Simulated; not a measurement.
# EuCd2Sb2 (P-3m1): notebook

One crystal, EuCd2Sb2, is run at these levels: PBEsol; tasks: relaxation of cell and atoms.

Program: an electronic-structure code. These are calculated values, not measurements. Logs are shortened: lines on timing, memory, paths and dates and some standing lists are left out, and cuts for length are marked.

**1. Starting point**

The structure is trigonal, space group P-3m1 (No. 164). Conventional cell: a = 4.744 Å, b = 4.744 Å, c = 7.705 Å, α = 90.00°, β = 90.00°, γ = 120.00°. Around Eu (site symmetry -3m) lie 6 Sb at 3.33 Å. Sb (site symmetry 3m) has 4 Cd at 2.89 to 3.00 Å as nearest neighbours. Cd (site symmetry 3m) has 4 Sb at 2.89 to 3.00 Å as nearest neighbours.

The cell is a database's computed one.

**2. Relaxation of cell and atoms, PBEsol, collinear spin, ferromagnetic start**

input.yaml

```yaml
crystal:
  lattice:
    - [4.7439215846, 0.0, 0.0]
    - [-2.3719607923, 4.1083566058, 0.0]
    - [0.0, 0.0, 7.70451817]
  atoms:
    - { symbol: Eu, position: [0.0, 0.0, 0.0], spin: 7.0 }
    - { symbol: Sb, position: [0.3333333333, 0.6666666667, 0.24558791] }
    - { symbol: Sb, position: [0.6666666667, 0.3333333333, 0.75441209] }
    - { symbol: Cd, position: [0.3333333333, 0.6666666667, 0.63469581] }
    - { symbol: Cd, position: [0.6666666667, 0.3333333333, 0.36530419] }
hamiltonian:
  xc: pbesol
  pseudopotentials: { kind: paw }
magnetization:
  spin_polarized: true
kpoints:
  mp_grid: { grid: [7, 7, 4] }
scf:
  occupations: { method: fermi_dirac, width: 0.05 }
output:
  forces: true
  stress: true
  eigenvalues: true
relax:
  f_tol: 0.01
  max_steps: 40
  cell: { stress_tol: 0.05 }
```

Potentials or basis: built-in PAW.

The run is started by

```console
$ dft run input.yaml --threads 2 --pin off --max-ram 5632MiB --backend cpu --events-out ev --progress --plain --runs-dir out
```

Standard output:

```text
Warning: RAYON_NUM_THREADS=2 ignored (pool sized by the plan → 2); use --threads N
Engine: dft, aarch64-unknown-linux-gnu
Pseudopotentials: kind: paw
Pseudopotential: Eu, paw, valence charge 17, recommended cutoff 420 eV (normal), Eu.paw
Pseudopotential: Sb, paw, valence charge 15, recommended cutoff 420 eV (normal), Sb.paw
Pseudopotential: Cd, paw, valence charge 20, recommended cutoff 420 eV (normal), Cd.paw
Functional definition: PBEsol
  exchange = pbesol_x
  correlation = pbesol_c
Crystal: 5 atoms, lattice volume = 150.159 Å³
Basis set: ecut = 420 eV, 2875 PW (Γ), exchange–correlation on 64×64×108 points (8 copies of the dense FFT grid, shifted against one another)
Bands: 57, of which v1, the nominal top of the filled ones, is band 44 counted from 1 (43 counted from 0)
Symmetry: 12 space group operations
Space group: P-3m1 (ITA 164), of the structure as read, at distance tolerance 5.3e-5 Å
Magnetic group: BNS 164.85 (UNI 1315), of the structure as read, at distance tolerance 5.3e-5 Å
k-points: 28 of 196
Non-local potential: Eu, projectors of the file, l = 0: 3, l = 1: 2, l = 2: 2, l = 3: 3
Non-local potential: Sb, projectors of the file, l = 0: 2, l = 1: 2, l = 2: 2, l = 3: 2
Non-local potential: Cd, projectors of the file, l = 0: 3, l = 1: 2, l = 2: 2, l = 3: 1
PAW form: soft (Blöchl's): semilocal exchange-correlation on the pseudo side does not see the compensation charge
PAW frozen core: Eu, regenerated for the run's functional, and the local potential with it (the file was generated under x = pbe(κ = 0.804, μ = 0.2195149727645171), c = pbe(β = 0.06672455060314922))
PAW frozen core: Sb, regenerated for the run's functional, and the local potential with it (the file was generated under x = pbe(κ = 0.804, μ = 0.2195149727645171), c = pbe(β = 0.06672455060314922))
PAW frozen core: Cd, regenerated for the run's functional, and the local potential with it (the file was generated under x = pbe(κ = 0.804, μ = 0.2195149727645171), c = pbe(β = 0.06672455060314922))
PAW one-centre angular grid: Eu, 590 points (default); XC on 64 Gauss nodes
PAW one-centre angular grid: Sb, 590 points (default); XC on 64 Gauss nodes
PAW one-centre angular grid: Cd, 590 points (default); XC on 64 Gauss nodes
Initial density: superposition of atomic densities (chi_scale 0.1, normalization cell)
Starting moments: Σ|m| = 7 μB on 1 of 5 sites
Initial wavefunctions: pseudopotential atomic-orbital guess
Functional: x = pbesol(κ = 0.804, μ = 0.12345679012345678), c = pbesol(β = 0.046)
SCF iter   1: F=—  HF=-37850.774826 eV  |F-HF|=—  |Δ(HF+E_count)|=         —  Δρ=3.17e-2 (↑3.17e-2 ↓1.78e-2)  dr2=4.50e0  dr2_m=4.93e-1  M=6.961 μB ∫|m|=7.134 μB  β_m=0.30  ethr=3.10e-3  ⟨swp⟩=6.6  Hψ=11438  notcnv=0  defer=3
Mixer restart at iter 1: flushing history
preconditioner: auto → Kerker (q_TF=auto, 2.491 Å⁻¹)  [metal: Δε(μ)=0.024 eV  Ē_g=9.436 eV  σ=0.050 eV  W_gap=0.12  n_scr=36 (ndim 8)  ℏωp=20.6 eV  f_vac=0.035  D(μ)=4.61/eV (n_scr^D=34)]
spin=Collinear: Kerker preconditioning applied to the charge; magnetization (m = ρ↑ − ρ↓) channel mixes plain (no charge-response kernel on spin).
SCF iter   2: F=—  HF=-37850.815924 eV  |F-HF|=—  |Δ(HF+E_count)|=   4.11e-2  Δρ=2.04e-2 (↑2.04e-2 ↓1.25e-2)  dr2=2.54e0  dr2_m=2.05e-1  M=6.946 μB ∫|m|=7.113 μB  β_m=0.53  ethr=3.10e-3  ⟨swp⟩=2.7  Hψ=4760  notcnv=0  defer=187
SCF iter   3: F=—  HF=-37850.985823 eV  |F-HF|=—  |Δ(HF+E_count)|=   1.70e-1  Δρ=1.18e-2 (↑1.18e-2 ↓4.45e-3)  dr2=7.17e-1  dr2_m=4.61e-2  M=6.956 μB ∫|m|=7.143 μB  β_m=0.57  ethr=2.92e-3  ⟨swp⟩=3.5  Hψ=5323  notcnv=0  defer=190
SCF iter   4: F=—  HF=-37851.155766 eV  |F-HF|=—  |Δ(HF+E_count)|=   1.70e-1  Δρ=2.86e-3 (↑2.86e-3 ↓2.54e-3)  dr2=1.18e-1  dr2_m=1.77e-3  M=6.964 μB ∫|m|=7.156 μB  β_m=0.72  ethr=8.24e-4  ⟨swp⟩=3.2  Hψ=6140  notcnv=0  defer=328
SCF iter   5: F=—  HF=-37851.155668 eV  |F-HF|=—  |Δ(HF+E_count)|=   9.80e-5  Δρ=1.36e-3 (↑1.36e-3 ↓1.32e-3)  dr2=3.65e-2  dr2_m=1.30e-4  M=6.966 μB ∫|m|=7.152 μB  β_m=0.85  ethr=1.36e-4  ⟨swp⟩=3.3  Hψ=5575  notcnv=0  defer=332
SCF iter   6: F=—  HF=-37851.147157 eV  |F-HF|=—  |Δ(HF+E_count)|=   8.51e-3  Δρ=9.57e-4 (↑9.57e-4 ↓5.84e-4)  dr2=5.07e-3  dr2_m=1.74e-4  M=6.964 μB ∫|m|=7.133 μB  β_m=0.92  ethr=4.20e-5  ⟨swp⟩=2.9  Hψ=5723  notcnv=0  defer=332
SCF iter   7: F=—  HF=-37851.149775 eV  |F-HF|=—  |Δ(HF+E_count)|=   2.62e-3  Δρ=3.30e-4 (↑3.30e-4 ↓2.01e-4)  dr2=9.58e-4  dr2_m=2.17e-5  M=6.962 μB ∫|m|=7.125 μB  β_m=0.96  ethr=5.83e-6  ⟨swp⟩=2.0  Hψ=5422  notcnv=0  defer=333
SCF iter   8: F=—  HF=-37851.150128 eV  |F-HF|=—  |Δ(HF+E_count)|=   3.53e-4  Δρ=1.51e-4 (↑1.51e-4 ↓1.04e-4)  dr2=2.12e-4  dr2_m=4.53e-6  M=6.962 μB ∫|m|=7.124 μB  β_m=0.98  ethr=1.10e-6  ⟨swp⟩=2.0  Hψ=5220  notcnv=0  defer=333
SCF iter   9: F=—  HF=-37851.150188 eV  |F-HF|=—  |Δ(HF+E_count)|=   5.97e-5  Δρ=6.95e-5 (↑6.95e-5 ↓4.74e-5)  dr2=3.67e-5  dr2_m=9.27e-7  M=6.962 μB ∫|m|=7.124 μB  β_m=0.99  ethr=2.44e-7  ⟨swp⟩=2.0  Hψ=5209  notcnv=0  defer=333
[... 70 lines left out ...]
SCF iter   7: F=—  HF=-37851.214956 eV  |F-HF|=—  |Δ(HF+E_count)|=   1.42e-8  Δρ=1.19e-6 (↑1.19e-6 ↓1.15e-7)  dr2=3.06e-9  dr2_m=4.61e-10  M=6.963 μB ∫|m|=7.116 μB  β_m=0.95  ethr=7.74e-12  ⟨swp⟩=2.0  Hψ=5183  notcnv=0
SCF iter   8: F=—  HF=-37851.214956 eV  |F-HF|=—  |Δ(HF+E_count)|=   3.30e-9  Δρ=6.42e-8 (↑6.10e-8 ↓6.42e-8)  dr2=4.17e-11  dr2_m=5.04e-13  M=6.963 μB ∫|m|=7.116 μB  β_m=0.98  ethr=3.52e-12  ⟨swp⟩=2.0  Hψ=5197  notcnv=0
SCF iter   9: F=—  HF=-37851.214956 eV  |F-HF|=—  |Δ(HF+E_count)|=    0.00e0  Δρ=5.06e-8 (↑5.06e-8 ↓2.43e-8)  dr2=1.04e-11  dr2_m=7.82e-13  M=6.963 μB ∫|m|=7.116 μB  β_m=0.99  ethr=1.00e-12  ⟨swp⟩=1.0  Hψ=3192  notcnv=0
SCF iter  10: F=-37851.214956 eV  HF=-37851.214956 eV  |F-HF|=7.28e-12  |Δ(HF+E_count)|=  7.28e-12  Δρ=6.65e-8 (↑6.65e-8 ↓1.12e-8)  dr2=8.45e-12  dr2_m=1.37e-12  M=6.963 μB ∫|m|=7.116 μB  ethr=1.00e-12  ⟨swp⟩=2.9  Hψ=9621  notcnv=0
SCF 5 converged in 10 iterations: F = -37851.214956 eV  dr2 = 8.45e-12
relax step   5: F+E_penalty+E_count = -37851.21495638 eV  Δ(F+E_penalty+E_count) = +2.476e-3 eV  max|allowed force component| = 4.111e-3 eV/Å  Δτ_max = 0.0000 Å  P = -0.013 GPa  Ω = 142.180 Å³  stress off target by 1.91e-2 GPa  SCF on the basis re-selected at this cell (its energy is not comparable with the rows above)  (10 SCF iters)
basis re-selected at this cell: Δ(F+E_penalty+E_count) = +2.476e-3 eV, ΔP = +0.000 GPa vs the last step (what re-selecting the basis moved, of the pressure what is left beyond the Pulay correction that the steps carried, after the strain that the cell walked since its last selection, with what the two solves' SCF thresholds leave and, on support functions, any second-order correction that the steps lacked; it is no measure of the basis error at this ecutwfc). The dense FFT grid was sized anew with the basis: this SCF ran on 32×32×50 points, the steps before it on 32×32×54, so part of this shift can come from that change (see relax.cell in the input reference). This SCF's stress stands 1.91e-2 GPa from its target on what of the cell is left free (relax.cell.stress_tol is 5.00e-2 GPa) and its largest allowed force component is 4.11e-3 eV/Å (relax.f_tol is 1.00e-2 eV/Å): within both
SCF converged after 10 iterations
Magnetization: 6.9633 μB (46.9817 up, 40.0183 down)
Absolute magnetization: 7.1217 μB (∫|ρ↑−ρ↓|, with the PAW one-centre terms)
Spin contamination: 0.0282 ħ² per cell (⟨S²⟩ above its minimum at these occupations)
Per-site moments (μB) at R_I (Å): [(6.8181025112003315, 1.3401777098710415), (-0.021706755916146618, 1.1805329736454315), (-0.021706755916146635, 1.1805329736454317), (0.0010127255608316918, 1.1805329736454317), (0.0010127255608315183, 1.1805329736454315)]
Free energy (F): -37851.214956 eV
Harris-Foulkes:  -37851.214956 eV  (|F-HF|=7.28e-12)
Internal energy: -37851.202549 eV  (E = F + TS)
E sigma→0 (E₀):  -37851.208753 eV
Entropy (-TS):   -0.012408 eV (-2.482 meV/atom)
Fermi energy:    11.323500 eV
--- Per-component energies (eV) ---
  E_band       = -1229.443926
  E_kinetic    = 1780.002117
  E_local      = -12344.230145  (includes V_loc(G=0)·N_el)
  E_nonlocal   = 1277.602631
  E_hartree    = 5595.884544
  E_xc         = -803.580504
  E_vxc        = -840.167519  (∫ρ·V_xc dr)
  E_paw        = -23315.833466  (= ΣΔE_a)
  E_vpaw       = -2294.420179  (= ΣTr[D̂ρ^β])
  E_aug_tail   = 0.000020  (compensation charges beyond the density's cutoff)
  E_ewald      = -10042.982210
  E_core_change = 1.934465  (= ΣΔE_core)
  E_smearing   = -0.012408  (= −TS)
  E_closure    = 0.000000  (closes the sum)
  Σ components = -37851.214956   (vs F -37851.214956, Δ=0.00e0)
--- Forces (eV/Å), atoms counted from 1 ---
  atom   1  Eu     0.00000000     0.00000000     0.00000000
  atom   2  Sb     0.00000000    -0.00000000    -0.00318244
  atom   3  Sb    -0.00000000     0.00000000     0.00318244
  atom   4  Cd     0.00000000    -0.00000000     0.00411142
  atom   5  Cd     0.00000000     0.00000000    -0.00411142
  max |Σ_I F_I| component: 1.85e-17 eV/Å
--- Stress (GPa, compression-positive) ---
       -0.019087       0.000000      -0.000000
        0.000000      -0.019087       0.000000
       -0.000000       0.000000      -0.002176
  P = ⅓ Tr σ = -0.0135 GPa (-0.135 kbar)
--- Band table (eV; the first three rows and the last of 56) ---
  k-point 0 ↑: bands = ["-91.8059", "-91.8055", "-52.8974", "-52.8974", "-52.8949", "-52.8949", "-52.8875", "-52.8847", "-30.1480", "-17.4897", "-17.4897", "-17.4886", "-17.4886", "-17.4663", "-17.4662", "-17.4633", "-17.4633", "-17.4616", "-17.4616", "-9.0060", "-8.9225", "-8.9225", "0.4553", "0.9842", "1.9383", "1.9383", "1.9579", "1.9579", "2.1779", "2.1779", "2.2688", "2.3983", "2.3983", "2.8393", "6.0554", "9.3068", "9.3068", "10.2356", "10.4917", "10.4917", "10.9376", "10.9863", "10.9863", "11.0253", "11.2498", "11.6000", "11.6000", "11.6781", "11.7196", "12.5186", "12.6030", "12.6030", "13.8100", "13.8100", "14.6580", "14.6580", "15.9639"]
  k-point 1 ↑: bands = ["-91.8059", "-91.8055", "-52.8974", "-52.8974", "-52.8949", "-52.8949", "-52.8875", "-52.8847", "-30.1480", "-17.4899", "-17.4899", "-17.4884", "-17.4884", "-17.4663", "-17.4662", "-17.4632", "-17.4632", "-17.4617", "-17.4617", "-9.0062", "-8.9225", "-8.9225", "0.5544", "0.9544", "1.9350", "1.9350", "1.9604", "1.9604", "2.1808", "2.1808", "2.2689", "2.3955", "2.3955", "2.5828", "6.5930", "9.4390", "9.4390", "9.6782", "10.3364", "10.3364", "10.8156", "10.9871", "10.9871", "11.0253", "11.0299", "11.2212", "11.3860", "11.3860", "12.3182", "12.6577", "12.6577", "13.4046", "14.0807", "14.0807", "15.0150", "15.0150", "15.1098"]
  k-point 2 ↑: bands = ["-91.8059", "-91.8055", "-52.8974", "-52.8974", "-52.8949", "-52.8949", "-52.8875", "-52.8847", "-30.1480", "-17.4901", "-17.4901", "-17.4883", "-17.4883", "-17.4663", "-17.4662", "-17.4631", "-17.4631", "-17.4618", "-17.4618", "-9.0064", "-8.9225", "-8.9225", "0.7086", "0.8779", "1.9319", "1.9319", "1.9627", "1.9627", "2.1836", "2.1836", "2.2831", "2.3351", "2.3927", "2.3927", "7.3399", "8.8242", "9.6706", "9.6706", "10.0623", "10.0623", "10.9039", "10.9871", "10.9876", "10.9876", "11.0253", "11.0485", "11.2595", "11.2595", "12.4047", "12.6171", "12.6171", "14.1649", "14.7036", "14.7036", "15.0987", "15.0987", "15.3080"]
  k-point 27 ↓: bands = ["-91.8054", "-91.8053", "-52.8977", "-52.8967", "-52.8961", "-52.8946", "-52.8846", "-52.8841", "-27.0852", "-17.4943", "-17.4937", "-17.4936", "-17.4923", "-17.4712", "-17.4712", "-17.4682", "-17.4680", "-17.4678", "-17.4674", "-6.7403", "-6.7091", "-6.7027", "1.0059", "1.0211", "2.0097", "2.0782", "2.0974", "2.1407", "2.1655", "2.1924", "2.2212", "2.3435", "2.9446", "3.1405", "6.2163", "6.2994", "7.9621", "8.4300", "9.2872", "9.6396", "12.5966", "12.6253", "13.9434", "14.3295", "14.3702", "14.8133", "15.1194", "15.5054", "15.6253", "15.6370", "15.7070", "15.7302", "15.8620", "15.8971", "16.4614", "16.7439", "17.1278"]
--- Relaxed structure (4 steps of the walk, 4 accepted, 1 SCFs on fresh bases) ---
  F+E_penalty+E_count = -37851.21495638 eV   max|allowed force component| = 4.111e-3 eV/Å   (the final SCF, on the basis selected at the relaxed cell)
  cell:  # Å, volume = 142.1805 Å³
    - [4.699077988248291, 3.6670739413685484e-33, -2.7019140342373975e-17]
    - [-2.3495389941241456, 4.069520912187294, 1.3509570171186984e-17]
    - [-4.388130241907958e-17, -5.211175531617906e-33, 7.435053360279402]
  atoms:
    - { symbol: Eu, position: [3.6983480252520983e-34, 1.0938282549634886e-35, -2.814458084367148e-19] }
    - { symbol: Sb, position: [0.33333333333333337, 0.6666666666666667, 0.24040965601832984] }
    - { symbol: Sb, position: [0.6666666666666667, 0.33333333333333337, 0.7595903439816701] }
    - { symbol: Cd, position: [0.33333333333333337, 0.6666666666666667, 0.6370556156333299] }
    - { symbol: Cd, position: [0.6666666666666667, 0.33333333333333337, 0.36294438436667] }
```

It took 2.2 min on 2 threads of Arm Neoverse V1, shared host; peak memory 0.71 GiB.

Results:

```
Free energy                            : -37851.2150 eV
Relaxed volume                         : 28.44 Å³/atom
Relaxed cell                           : a = 4.699 Å, b = 4.699 Å, c = 7.435 Å, α = 90.00°, β = 90.00°, γ = 120.00°
Space group after relaxing (to 0.05 Å) : P-3m1 (No. 164)
Energy gained by relaxing              : 12.2 meV/atom
Ionic steps                            : 5
Pressure after relaxing                : 0.0 GPa
Largest force after relaxing           : 0.004 eV/Å
Band gap on the k mesh                 : none (metal or under the smearing width)
Net moment                             : 6.96 μB per cell
Absolute moment                        : 7.12 μB per cell
Site moments                           : Eu +6.82; Sb -0.02; Cd +0.00 μB
```

Forces in eV/Å, atoms in the order of the input:
```
Eu   0.000  0.000  0.000
Sb   0.000  0.000 -0.003
Sb   0.000  0.000  0.003
Cd   0.000  0.000  0.004
Cd   0.000  0.000 -0.004
```

The path:
| step | energy change (eV) | largest force (eV/Å) | volume (Å³) |
| --- | --- | --- | --- |
| 1 | 0.0000 | 0.0179 | 150.16 |
| 2 | -0.0596 | 0.0617 | 141.11 |
| 3 | -0.0634 | 0.0288 | 142.18 |
| 4 | -0.0636 | 0.0041 | 142.18 |
| 5 | -0.0612 | 0.0041 | 142.18 |

Final structure:
```
Eu Sb Cd
1.0
     4.69908    0.00000    0.00000
    -2.34954    4.06952    0.00000
     0.00000    0.00000    7.43505
Eu Sb Cd
1 2 2
Direct
  0.00000 0.00000 0.00000
  0.33333 0.66667 0.24041
  0.66667 0.33333 0.75959
  0.33333 0.66667 0.63706
  0.66667 0.33333 0.36294
```

Caveat: the plane-wave basis is chosen anew once the cell has moved, so the energies of steps on either side of that aren't comparable; spin-orbit coupling is left out, which moves the levels of the heavy elements; a cell with one magnetic atom can't hold antiferromagnetic order, which such compounds often take; without U or exact exchange the f levels are misplaced, which can close gaps and shift moments and volumes; the PAW data sets come from PBE, with cores solved anew for the run's functional, which leaves a small shift of forces and pressure. The state reached can hang on the start; a lower one may exist.

[end of part 1 of 3]
